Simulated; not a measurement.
Cu3TaTe4 (P-43m) from a database of computed structures, relaxed with r2SCAN. Ta is surrounded by 4 Te at 2.65 Å; Cu is surrounded by 4 Te at 2.60 Å; Te is surrounded by 3 Cu at 2.60 Å and 1 Ta at 2.65 Å.

Space group P-43m (No. 215). a = 5.962 Å, b = 5.962 Å, c = 5.962 Å, α = 90.00°, β = 90.00°, γ = 90.00°

| atom | site | symmetry | x | y | z |
| --- | --- | --- | --- | --- | --- |
| Ta | 1a | -43m | 0.0000 | 0.0000 | 0.0000 |
| Cu | 3d | -42.m | 0.0000 | 0.5000 | 0.0000 |
| Te | 4e | .3m | 0.2564 | 0.7436 | 0.7436 |

The questions ask for values computed with an electronic-structure code on this geometry. The values are computed, non-magnetic, and not measurements.

**Question.** What gap does PBE give, and where are the band edges?

**Answer.** PBE gives an indirect gap of 1.16 eV, from R to X; the least direct gap is 1.61 eV at R–M (0.60 of the way from R).

**Question.** Estimate the gap with PBE+SOC on 4×4×4.

**Answer.** With PBE+SOC the valence top lies at R and the conduction bottom at X, 1.07 eV higher; the smallest vertical gap, at R–M (0.60 of the way from R), is 1.60 eV. The gap differs by -0.09 eV from PBE's.

**Question.** How does the gap change from PBE to r2SCAN (4×4×4)?

**Answer.** r2SCAN gives an indirect gap of 1.32 eV, from R to X; the least direct gap is 1.77 eV at R–M (0.60 of the way from R). The gap differs by +0.16 eV from PBE's.

**Question.** What does HSE06 give for the gap (4×4×4 mesh)?

**Answer.** With HSE06 the valence top lies at R and the conduction bottom at X, 1.79 eV higher; the smallest vertical gap, at R–M (0.60 of the way from R), is 2.28 eV. The gap differs by +0.63 eV from PBE's.

**Question.** Roughly how does the cost of the HSE06 run (4×4×4) compare with r2SCAN's (4×4×4)?

**Answer.** About 21 times as much (20 core-minutes against 60 core-seconds, on 4 threads of Arm Neoverse V1, with other jobs on the host).

**Question.** What do these levels agree on?

**Answer.** r2SCAN covers 25 % of the step from PBE to HSE06. For gaps to 0.1 eV, spin-orbit coupling (up to 0.091 eV on PBE's least or direct gap) is at the margin. All these functionals give a gap of the same kind, indirect.

Only the levels marked +SOC include spin-orbit coupling.

The meshes of the hybrids are coarse, so their gaps aren't converged to the digits shown.
